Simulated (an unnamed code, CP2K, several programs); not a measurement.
Energy against volume for an 8-atom cell of AlH3 started from a crystallographic database with hydrogen sites as listed, at fixed shape and fractional coordinates, computed by several methods (PBE and r2SCAN, where shown, with plane waves in the unnamed code); the cell shown is that of r2SCAN. With free coordinates or axes held, a curve is too stiff, and on another method's shape its minimum isn't the method's own volume. It is trigonal, R-3c (No. 167); a = 4.433 Å, c = 11.761 Å in the conventional setting, 8.34 Å³ an atom. Around Al lie 6 H at 1.71 Å; around H lie 2 Al at 1.71 Å. The values are computed, spin-unpolarised, and not measurements. Energies count from each curve's lowest point; fits are third-order Birch-Murnaghan.

```yaml
crystal:
  lattice:
    - [2.21663, 1.27977, 3.92035]
    - [-2.21663, 1.27977, 3.92035]
    - [0.00000, -2.55954, 3.92035]
  atoms:
    - { symbol: Al, position: [0.00000, 0.00000, 0.00000] }
    - { symbol: Al, position: [0.50000, 0.50000, 0.50000] }
    - { symbol: H, position: [0.87725, 0.62275, 0.25000] }
    - { symbol: H, position: [0.25000, 0.87725, 0.62275] }
    - { symbol: H, position: [0.62275, 0.25000, 0.87725] }
    - { symbol: H, position: [0.12275, 0.37725, 0.75000] }
    - { symbol: H, position: [0.75000, 0.12275, 0.37725] }
    - { symbol: H, position: [0.37725, 0.75000, 0.12275] }
```

light PBE (260 eV, its own mesh), on the shape of the cell shown:
```
V (Å³/atom)  E (meV/atom)
      7.674         29.21
      8.007         12.21
      8.341          1.93
      8.675          0.00
      9.008          3.13
      9.342         11.03
```
V₀ = 8.65 Å³ an atom and B₀ = 73 GPa.

Q: PBE/SZV (CP2K), on the shape of the cell shown, gives
```csv
V (Å³/atom),E (meV/atom)
7.340,79.48
7.840,32.98
8.341,8.13
8.841,0.00
9.342,4.79
```
What equilibrium volume and bulk modulus follow?

A: V₀ = 8.89 Å³ an atom and B₀ = 71 GPa.

PBE, on the shape of its own relaxed cell:
```tsv
V (Å³/atom)	E (meV/atom)
8.085	7.56
8.343	1.81
8.601	0.00
8.859	1.60
9.117	6.21
```
V₀ = 8.60 Å³ an atom and B₀ = 71 GPa.

Q: PBE/DZVP (CP2K), on the shape of the cell shown, gives
```csv
V (Å³/atom),E (meV/atom)
7.340,38.90
7.840,9.88
8.341,0.00
8.841,4.86
9.342,21.12
```
What equilibrium volume and bulk modulus follow?

A: V₀ = 8.41 Å³ an atom and B₀ = 76 GPa.

Q: r2SCAN, on the shape of its own relaxed cell, gives
```csv
V (Å³/atom),E (meV/atom)
7.840,7.97
8.091,1.91
8.341,0.00
8.591,1.73
8.841,6.65
```
What equilibrium volume and bulk modulus follow?

A: V₀ = 8.34 Å³ an atom and B₀ = 78 GPa.

Wall-clock times with 8 atoms in the input, where recorded: PBE single point in the unnamed code (11 runs), 0.41 to 1.2 s each; r2SCAN single point in the unnamed code (5 runs), 3 to 3.4 s each. They ran on 2 threads of Arm Neoverse V1. The hosts were shared, so the times are rough. The unnamed code was a development build.
